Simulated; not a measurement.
**Sn2Pt: the crystal squeezed far**

The task here is to estimate one member of a computed series from the others.

The COD entry's cell or inner coordinates are ideal or old and differ from later refinements, so a difference from it is no clean test against experiment.

Method: DFT, PBE, PAW with the program's default frozen-core files, scalar-relativistic.

1 further run of the same task is left out (it didn't finish). Runs told in other sessions of the task aren't counted.

### The structure to begin with

It takes space group Fm-3m (No. 225, cubic). The conventional cell has a = 6.425 Å, b = 6.425 Å, c = 6.425 Å, α = 90.00°, β = 90.00°, γ = 90.00°. Around Sn (site symmetry -43m) lie 4 Pt at 2.78 Å. Around Pt (site symmetry m-3m) lie 8 Sn at 2.78 Å.

Coordinates:

```cif
data_structure
_symmetry_space_group_name_H-M 'Fm-3m'
_symmetry_Int_Tables_number 225
_cell_length_a 6.4250
_cell_length_b 6.4250
_cell_length_c 6.4250
_cell_angle_alpha 90.000
_cell_angle_beta 90.000
_cell_angle_gamma 90.000
_cell_volume 265.23
loop_
_atom_site_label
_atom_site_type_symbol
_atom_site_symmetry_multiplicity
_atom_site_Wyckoff_symbol
_atom_site_fract_x
_atom_site_fract_y
_atom_site_fract_z
_atom_site_occupancy
Sn1 Sn 8 c 0.25000 0.75000 0.75000 1
Pt1 Pt 4 a 0.00000 0.00000 0.00000 1
```

The file gives the conventional cell by its symmetry; the runs use the cell typed in the input.

Whether this phase is the stable one at these pressures isn't tested.

Atoms are numbered in the order of the input: Sn1, Sn2, Pt3.

Set-up of the first run:

Input file input.yaml:

```yaml
crystal:
  lattice:
    - [0.0, 3.2125, 3.2125]
    - [3.2125, 0.0, 3.2125]
    - [3.2125, 3.2125, 0.0]
  atoms:
    - { symbol: Sn, position: [0.25, 0.25, 0.25] }
    - { symbol: Sn, position: [0.75, 0.75, 0.75] }
    - { symbol: Pt, position: [0.0, 0.0, 0.0] }
kpoints:
  mp_grid: { grid: [10, 10, 10] }
  band_path:
    path:
      - [0.0, 0.0, 0.0]
      - [0.5, 0.0, 0.5]
      - [0.625, 0.25, 0.625]
      - [0.375, 0.375, 0.75]
      - [0.0, 0.0, 0.0]
      - [0.5, 0.5, 0.5]
      - [0.5, 0.25, 0.75]
      - [0.5, 0.0, 0.5]
    npoints: 6
scf:
  occupations: { method: fermi_dirac, width: 0.05 }
hamiltonian:
  xc: pbe
  pseudopotentials: { kind: paw }
output:
  forces: true
  stress: true
  eigenvalues: true
  populations: true
```

On the command line:

```console
$ dft run input.yaml --threads 1 --pin off --max-ram 3072MiB --backend cpu --events-out ev --progress --plain --runs-dir out
```

Among the steps run: Volume scaled by 1, PAW; Volume scaled by 0.6, PAW; Volume scaled by 0.55, PAW; Volume scaled by 0.45, PAW.

One table of the session follows, with a row left open; its other results are not shown here.

```
method  volume over the first  volume (Å³/atom)  pressure (GPa)
   PAW                      1                 ?               ?
   PAW                    0.6            13.261          220.59
   PAW                   0.55            12.156          312.67
   PAW                   0.45             9.946          651.95
```

Estimate the missing values for PAW, 1.

As computed: volume (Å³/atom): 22.102; pressure (GPa): 6.51. In the column «volume (Å³/atom)» it is the highest.

Run times: 4 timed runs behind this (inputs of 3 atoms) took 4.9 to 7.9 s of wall time each, on one thread of Arm Neoverse V1. The hosts were shared with other jobs. The program was a development build.
